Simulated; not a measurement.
EuN (rocksalt structure): what the numbers say

**What was measured.** A cell as deposited of cubic EuN (space group Fm-3m), temperature not stated, from the Crystallography Open Database (1963), has a = 5.014 Å and 15.76 Å³/atom.

Method: PBE+U (U_eff = 6 eV on Eu 4f), scalar-relativistic; collinear spin; PAW, 420 eV, 10×10×10 k-mesh, Gaussian smearing of 0.05 eV. The datasets are the program's generated set soft_2.

The start was a prototype's sites filled with these elements; the Crystallography Open Database holds the compound in this structure.

The relaxed structure (symmetry read at 0.01 Å). It takes space group Fm-3m (No. 225, cubic). Conventional cell: a = 5.032 Å, b = 5.032 Å, c = 5.032 Å, α = 90.00°, β = 90.00°, γ = 90.00°. Eu (site symmetry m-3m) has 6 N at 2.52 Å as nearest neighbours. Around N (site symmetry m-3m) lie 6 Eu at 2.52 Å. (Neighbours are counted to 15 % beyond the shortest distance.)

The electronic state has lower symmetry than the lattice and leaves a non-hydrostatic stress of up to 0.6 GPa in this cell.

Results at this level of theory:

- Volume: 15.92 Å³/atom
- Band gap: zero (metallic)
- Density of states at the Fermi level: about 0.04 states/(eV·atom) (so small a value isn't resolved on this mesh)
- Magnetic state: ferromagnetic
- Site spin moments: Eu 5.96; N -0.17 μB
- Spin moment of the cell: 6.00 μB
- Bader charges: Eu 1.75; N -1.75 e
- f electrons (orthogonalised atomic orbitals): Eu 6.11
- Bulk modulus (Birch–Murnaghan): 142 GPa

Problem. Should it be a metal or an insulator?

Solution. Formal charges Eu³⁺, N³⁻ leave Eu³⁺ with an open 4f⁶ shell. The run still finds no gap: within 0.1 eV of the Fermi level the projected states are 59 % N 2p, 24 % Eu 5d, 16 % Eu 4f.

Problem. How ionic is it?

Solution. Bader charges against formal ones: Eu +1.75 (+3), N −1.75 (−3). The cations give up 58 % of the formal charge; Bader charges stay under formal ones because the anions' density reaches into the cations' basins, the more so the higher the formal charge and the softer the anion.

Problem. How stiff is it, in energy terms?

Solution. B0·V0 = 142.2 GPa × 15.92 Å³ = 14.12 eV/atom sets the scale: near the minimum ΔE ≈ ½ B0 V0 x², with x = V/V0 − 1, and a pressure of 1.4 GPa squeezes the volume by about 1 %. At the ends of the curve: x = −5.5 % predicts 21.2 meV/atom and the run gives 23.7; x = +10.0 % predicts 71.0 meV/atom and the run gives 58.4. The curve is steeper than the parabola on the compressed side and flatter on the expanded side: the bulk modulus rises with pressure.

**Against experiment.** PBE+U gives 5.032 Å and 15.92 Å³/atom, +1.1 % in volume (+0.3 % in length) from the database's cell. PBE tends to overestimate volumes, and a Hubbard U, which takes the open shell out of the bonding, usually adds to that.

With a Hubbard U or exact exchange the result depends on the state in which the open shell ends, and a lower one can't be excluded. These numbers lack spin–orbit coupling. The order of the orbitals lowers the symmetry, along an axis that is one of several equivalent ones. Site moments are of spin, integrated over atomic spheres. For an f⁶ shell, the formal count of Eu here, Hund's rules give L = S = 3 and J = 0, a non-magnetic ion. Spin-polarised DFT, with or without U, favours a large spin moment instead, a known failure, so moments and magnetic energies here aren't predictions.

Timing: 8 of the runs behind this (inputs of 2 atoms) took 9 to 23 s of wall time each (median 10 s), on 2 threads of Arm Neoverse V1. Launch command: `dft run input.yaml --threads 2 --pin off --max-ram 2662MiB --backend cpu --events-out ev --progress --plain --runs-dir out`. The hosts were shared, and the program was a development build.
